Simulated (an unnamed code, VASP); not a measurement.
Two plane-wave programs on Al3Cu

File INCAR:

```
SYSTEM = Al3Cu
PREC = Accurate
ENCUT = 520
EDIFF = 1E-6
ISMEAR = 0
SIGMA = 0.1
LREAL = .False.
LASPH = .True.
NELM = 100
ALGO = Fast
ISIF = 2
LWAVE = .False.
LCHARG = .False.
GGA = PE
NBANDS = 18
```

File KPOINTS:

```
Automatic mesh
0
Gamma
  10 10 10
  0 0 0
```

Contents of POSCAR:

```
Al3Cu
1.0
    3.8568125688      0.0000000000      0.0000000000
    0.0000000000      3.9745370988      0.0000000000
    0.0000000000      0.0000000000      3.8568125688
Al Cu
3 1
Direct
    0.0000000000      0.4793400311      0.5000000000
    0.5000000000      0.1058876763      0.5000000000
    0.5000000000      0.4793400311      0.0000000000
    0.0000000000     -0.0645677385      0.0000000000
```

Input for the unnamed code:

```yaml
crystal:
  lattice:
    - [3.8568125688, 0.0, 0.0]
    - [0.0, 3.9745370988, 0.0]
    - [0.0, 0.0, 3.8568125688]
  atoms:
    - { symbol: Al, position: [0.0, 0.4793400311, 0.5] }
    - { symbol: Al, position: [0.5, 0.1058876763, 0.5] }
    - { symbol: Al, position: [0.5, 0.4793400311, 0.0] }
    - { symbol: Cu, position: [0.0, -0.0645677385, 0.0] }
basis:
  ecutwfc: 420
kpoints:
  mp_grid: { grid: [10, 10, 10] }
hamiltonian:
  xc: pbe
scf:
  occupations: { method: gaussian, width: 0.1 }
output:
  forces: true
  stress: true
  eigenvalues: true
  populations: true
  write_density: true
  write_potential: true
  elf: true
  volumetric_format: npy
```

Alike in both runs: task single point; functional PBE; k mesh 10 × 10 × 10; occupations gaussian, width 0.1 eV; no spin polarisation.

|  | VASP | unnamed code |
| --- | --- | --- |
| version | VASP 6.6.1 | unnamed code |
| potentials or method | VASP PAW PBE potentials, release 64 (Al, Cu) | scalar-relativistic, plane waves, PAW |
| plane-wave cutoff (eV) | 520 | 420 |
| valence electrons in the cell | 20 | 28 |

VASP gave:

```
gap on the k mesh at the Fermi level (eV)       : none
pressure (GPa)                                  : 10.3
largest component of the traceless stress (GPa) : 0.07
rms of the force components (eV/Å)              : 1.274
```

**Question.** Estimate the unnamed code's values.

**Answer.** gap on the k mesh at the Fermi level (eV): none; pressure (GPa): 10.0; largest component of the traceless stress (GPa): 0.07; rms of the force components (eV/Å): 1.276.

Atom by atom the forces differ by 0.002 eV/Å (rms over components). A gap of «none» marks a metal or a gap that the smearing closes. With one functional, cell and mesh, what is left measures potentials, basis and numerics. The two sets of potentials don't hold the same shells in valence.

Caveats: forces of over 1 eV/Å show positions far from the minimum, so gaps and moduli don't describe the material at rest.

Cost of the runs:

|  | unnamed code | VASP |
| --- | --- | --- |
| wall time | 39 s | not given |
| run on | 1 thread | 1 core |
| processor | not recorded | Intel Xeon 6975P-C (Granite Rapids) |
| launch command | `dft run input.yaml --threads 1 --pin off --max-ram 1331MiB --backend cpu --events-out ev --progress --plain --runs-dir out` | `mpirun -np 1 vasp_std > vasp.out` |

Each time is that of a single run on a host shared with other jobs, which can slow it. A run may also have computed things that aren't shown. The unnamed code was a development build.
